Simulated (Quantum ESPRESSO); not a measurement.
The system is Ba2IrO4.

```
Ir Ba O
1.0
    -2.01654    2.01654    6.71838
     2.01654   -2.01654    6.71838
     2.01654    2.01654   -6.71838
Ir Ba O
1 2 4
Direct
  0.00000 0.00000 0.00000
  0.64509 0.64509 0.00000
  0.35491 0.35491 0.00000
  0.00000 0.50000 0.50000
  0.84579 0.84579 0.00000
  0.15421 0.15421 0.00000
  0.50000 0.00000 0.50000
```

The cell is a database's computed one.

Base run:

| Property | Result |
| --- | --- |
| Program | Quantum ESPRESSO 7.5 |
| Functional | PBEsol |
| Potentials or basis | GBRV 1.5 PBEsol |
| Cutoff | 612 eV |
| Density cutoff | 4898 eV |
| k mesh | 9 × 9 × 9 |
| Occupations | fermi-dirac, width 0.05 eV |
| Spin | no spin polarisation |

Its results: band gap on the k mesh none (metal or under the smearing width); pressure -4.2 GPa; largest force 0.150 eV/Å.

The run is repeated on the same cell with these changes: functional from PBEsol to LDA; potentials or basis from GBRV 1.5 PBEsol to GBRV 1.5 LDA. What comes out?

Band gap on the k mesh none (metal or under the smearing width); pressure -8.0 GPa; largest force 0.308 eV/Å.

Caveats: an odd number of electrons without spin polarisation forces a metal; a magnetic or distorted state may lie lower; spin-orbit coupling is left out, which moves the levels of the heavy elements (some runs).

Wall time of the runs with 7 atoms in the input: PBEsol single point, 7.3 min; LDA band structure, 12 min. They ran on 2 MPI ranks of Intel Xeon Platinum 8375C (Ice Lake). The times give a sense of scale, and aren't a controlled comparison. The hosts were shared, so the times are rough.
